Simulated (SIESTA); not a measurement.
**FeNi (Tetrataenite) in SIESTA: convergence with EnergyShift**

FeNi (Tetrataenite):

```
Ni Fe
1.0
     2.53300    0.00000    0.00000
     0.00000    2.53300    0.00000
     0.00000    0.00000    3.58200
Ni Fe
1 1
Direct
  0.50034 0.48919 0.50325
  0.00344 0.99289 0.01196
```

The cell isn't the ideal one: atoms moved at random, drawn with an rms of 0.05 Å.

```yaml
Program: SIESTA 5.4.2
Task: single point
Functional: LDA
Potentials_or_basis: PseudoDojo 0.4 standard (LDA files)
Basis: DZP (energy shift 0.05 Ry)
Grid_cutoff: 800 Ry
Energy_shift: 0.05 Ry
k_mesh: 6 × 6 × 4
Occupations: fermi-dirac, width 0.05 eV
Spin: collinear spin, ferromagnetic start
Starting_moments: "[1.0, 3.0] μB"
```

These are the settings of the first run; the series varies EnergyShift, with any setting tied to it.

Hardware: 1 thread of Arm Neoverse V2, on a shared host.

```tsv
EnergyShift	energy less the tightest run, at zero smearing (meV/atom)	pressure (GPa)	largest force (eV/Å)	largest site moment (μB)	SCF cycles	CPU time (s)	peak memory (GiB)
0.05	6042.65	-93.79	0.434	2.79	18	17	0.19
0.03	3113.63	-40.75	0.459	2.77	15	19	0.21
0.02	1975.68	-20.57	0.275	2.78	16	26	0.22
0.01	949.73	-23.30	0.150	2.78	15	36	0.24
0.005	374.61	-23.75	0.218	2.77	15	53	0.26
0.003	168.12	-20.54	0.221	2.76	15	69	0.28
0.002	79.37	-19.37	0.224	2.76	15	83	0.3
0.001	0.00	-18.18	0.229	2.76	15	120	0.33
```

Against the tightest run, the largest force stays within 0.005 eV/Å from 0.002 on; the largest site moment stays within 0.02 μB from 0.005 on. Not settled before the last step: the energy (to 1 meV/atom), the pressure (to 0.1 GPa). The tightest run that finished is the yardstick and may itself not be fully converged.

Caveat, for the tightest run too: the k mesh is coarse (spacing up to 0.44 Å⁻¹), so the values aren't converged; semicore shells carry a single zeta, which can move pressures by several GPa and volumes by a few percent; the basis of atomic orbitals isn't converged, which shifts pressures, moduli and gaps.
